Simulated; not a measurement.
# Field gradients of Na3AgO2 from run to run

Cell of run 1: an entry of the Crystallography Open Database (COD), taken as it stands.

```
Na Ag O
1.0
    -2.73150    5.46300    2.96300
     2.73150   -5.46300    2.96300
     2.73150    5.46300   -2.96300
Na Ag O
6 2 4
Direct
  0.25000 0.75000 0.50000
  0.75000 0.25000 0.50000
  0.49050 0.25000 0.24050
  0.00950 0.25000 0.75950
  0.50950 0.75000 0.75950
  0.99050 0.75000 0.24050
  0.00000 0.00000 0.00000
  0.50000 0.50000 0.00000
  0.13440 0.27350 0.40790
  0.86560 0.72650 0.59210
  0.36560 0.77350 0.13910
  0.63440 0.22650 0.86090
```

Sites (sets of like atoms) are named by element and the number of their first atom in this list.

Relaxed positions (PBE, cell held):

```
CELL_PARAMETERS angstrom
-2.73150 5.46300 2.96300
2.73150 -5.46300 2.96300
2.73150 5.46300 -2.96300
ATOMIC_POSITIONS crystal
Na 0.25000 0.75000 0.50000
Na 0.75000 0.25000 0.50000
Na 0.48941 0.25000 0.23941
Na 0.01059 0.25000 0.76059
Na 0.51059 0.75000 0.76059
Na 0.98941 0.75000 0.23941
Ag 0.00000 0.00000 0.00000
Ag 0.50000 0.50000 0.00000
O 0.13531 0.27400 0.40932
O 0.86469 0.72600 0.59068
O 0.36469 0.77400 0.13869
O 0.63531 0.22600 0.86131
```

All runs are DFT with the program (plane waves and PAW, scalar-relativistic unless spin–orbit coupling is named, Γ-centred meshes, Fermi–Dirac smearing where given) in this cell.

Run 1: PBE, atoms as given; 420 eV, 6×6×6 k-points, smearing 0.02 eV.
Run 2: PBE, atoms relaxed; 420 eV, 6×6×6 k-points, smearing 0.02 eV.
Run 3: r2SCAN, at the relaxed atoms; 500 eV, 6×6×6 k-points, smearing 0.02 eV.
Run 4: PBE with spin–orbit coupling, at the relaxed atoms; 420 eV, 6×6×6 k-points, smearing 0.02 eV.

```tsv
run	Na1 V_zz (η)	Na3 V_zz (η)	Ag V_zz (η)
1	0.20 (0.52)	0.45 (0.80)	-17.92 (0.67)
2	0.16 (0.65)	0.46 (0.94)	-17.65 (0.67)
3	?	?	?
4	0.16 (0.63)	0.46 (0.93)	-17.46 (0.68)
```

V_zz in 10²¹ V/m²; 3 of the 4 sets of like atoms are followed.

(1) Estimate the row of run 3.

Answers

(1) Na1: -0.17 (0.02); Na3: -0.51 (0.78); Ag: -21.7 (0.56). It lies nearest to run 1, from whose tensors on these sites it differs by 3.79 at most (largest principal value of the difference, on Ag). Taken one at a time, the functional (r2SCAN with its higher cutoff) moves the tensors on these sites by up to 4.06 (largest principal value of the change, on Ag), the positions of the atoms (as given or relaxed) by 0.28 (Ag), spin–orbit coupling by 0.19 (Ag). On some sites the largest principal value moves to another axis from run to run, and the sign of V_zz can flip with it. On Na3 η is near 1, so the change of sign is little more than a relabelling of axes.

Timing: 4 timed runs behind this (inputs of 12 atoms) needed 42 s to 6.1 min of wall time each, on one thread of Arm Neoverse V1. Launch command: `dft run input.yaml --threads 1 --pin off --max-ram 3072MiB --backend cpu --events-out ev --progress --plain --runs-dir out`. The hosts were shared with other jobs. The program was a development build.
